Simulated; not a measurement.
## Structure relaxation of TaNO

Level of theory: DFT PBE, scalar-relativistic, plane waves, PAW. Cutoff 420 eV, Γ-centred k mesh, Gaussian smearing, no spin polarisation in the final step.

The start is a database structure of TaNO, space group P2_1/c (No. 14).

```
Ta N O
1.0
     4.97914    0.00000    0.00000
     0.00000    5.04121    0.00000
    -0.86269    0.00000    5.12315
Ta N O
4 4 4
Direct
  0.29299 0.45519 0.71587
  0.70701 0.95519 0.78413
  0.70701 0.54481 0.28413
  0.29299 0.04481 0.21587
  0.44403 0.74397 0.97935
  0.55597 0.24397 0.52065
  0.55597 0.25603 0.02065
  0.44403 0.75603 0.47935
  0.06249 0.32575 0.34712
  0.93751 0.82575 0.15288
  0.93751 0.67425 0.65288
  0.06249 0.17425 0.84712
```

Steps on the 4×4×4 mesh (12 atoms). 4 of 4 steps are shown, and the free energy counts from the last. Trial steps that were taken back and renewals of the plane-wave basis can be among the rows.

| step | ΔF (meV/atom) | V (Å³/atom) | P (GPa) | largest force component (eV/Å) |
| --- | --- | --- | --- | --- |
| 1 | 2.0 | 10.72 | 4.18 | 0.141 |
| 2 | 0.9 | 10.89 | -0.81 | 0.039 |
| 3 | 0.7 | 10.86 | -0.11 | 0.031 |
| 4 | 0.0 | 10.86 | -0.01 | 0.031 |

A final relaxation ran on a 6×6×6 mesh. The relaxed crystal, P2_1/c (No. 14):

```
Ta N O
1.0
     5.00417    0.00000    0.00000
     0.00000    5.06243    0.00000
    -0.88113    0.00000    5.14667
Ta N O
4 4 4
Direct
  0.29362 0.45407 0.71618
  0.70638 0.95407 0.78382
  0.70638 0.54593 0.28382
  0.29362 0.04593 0.21618
  0.44379 0.74404 0.97893
  0.55621 0.24404 0.52107
  0.55621 0.25596 0.02107
  0.44379 0.75596 0.47893
  0.06211 0.32514 0.34750
  0.93789 0.82514 0.15250
  0.93789 0.67486 0.65250
  0.06211 0.17486 0.84750
```

```
Volume per atom          : 10.87 Å³
Density                  : 10.75 g/cm³
Energy over the elements : -1.908 eV/atom
Gap on the 6×6×6 mesh    : 1.96 eV
```

Energies over the elements count from the elements' standard structures at the same level (N₂, O₂ as molecules), with no empirical corrections.

The final run used a 6×6×6 mesh on its 12-atom cell and 0.02 eV smearing. Spin–orbit coupling is left out.

A structure relaxed within its symmetry needn't be a true minimum.

Cost: 3 runs of about 6.7 core-minutes in all, on Arm Neoverse V1 (shared hosts).